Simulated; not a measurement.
# Ti-47 nuclear quadrupole resonance in Ti₂O₃

Cell: an entry of the Crystallography Open Database (COD), ions relaxed with PBE at fixed cell.

Space group R-3c:H (No. 167); a = 5.1490, c = 13.6420 Å, γ = 120.00°.

| site | Wyckoff | site symmetry | x | y | z |
| --- | --- | --- | --- | --- | --- |
| Ti | 12c | 3. | 0.0000 | 0.0000 | 0.3461 |
| O | 18e | .2 | 0.6462 | 0.6667 | 0.9167 |

One atom of each set is listed; the run and its k-mesh use a cell of 10 atoms with edges of 5.43, 5.43, 5.43 Å.

Method: Kohn–Sham DFT, PBE, plane waves and PAW, scalar-relativistic, collinear spin, 420 eV cutoff, Γ-centred 9×9×9 k-points, Fermi–Dirac smearing 0.05 eV. Start moments as typed (μB): 1 on each Ti, none on the rest.

Ti-47: I = 5/2, Q = 302.0 mb (year-2017 value). Static lattice, zero field.

Problem. At which frequencies do the Ti-47 NQR lines lie?

Solution. For I = 5/2 and η = 0 the lines are 3|C_Q|/20 and twice that; η pulls their ratio below 2.

```tsv
site	atoms	V_zz (10²¹ V/m²)	C_Q (MHz)	η	line frequencies (MHz)
Ti	4	-1.87	-13.6	0.00	2.04, 4.09
```

Problem. And for Ti-49 (I = 7/2, Q = 247.0 mb) on Ti?

Solution. C_Q scales with Q to -11.1 MHz, with lines at 0.796, 1.59, 2.39 MHz.

An axis of threefold or higher order runs through Ti, so V_zz lies along it and η is zero.

At this cell the principal stresses reach 5 GPa in size with PBE, which can matter for small gradients. With no gap above 0.1 eV, as in a metal, the gradients converge slowly in k; expect changes of a tenth or more on a denser mesh. Semilocal functionals can leave a metal where correlation in the d or f shell opens a gap in the real compound, and that would change the values at and beside Ti. The start moments die out, and the run ends without spin.

The relaxation (4 steps) took 59 s of wall time (3.6 min of CPU time) and 1.1 GiB at its peak, on 4 threads of Intel Xeon Platinum 8259CL CPU @ 2.50GHz (Skylake/Cascade Lake) (x86_64; 16 cores open to the job, memory cap 8.0 GiB, no GPU), a shared host with a load of 0.4 a core.
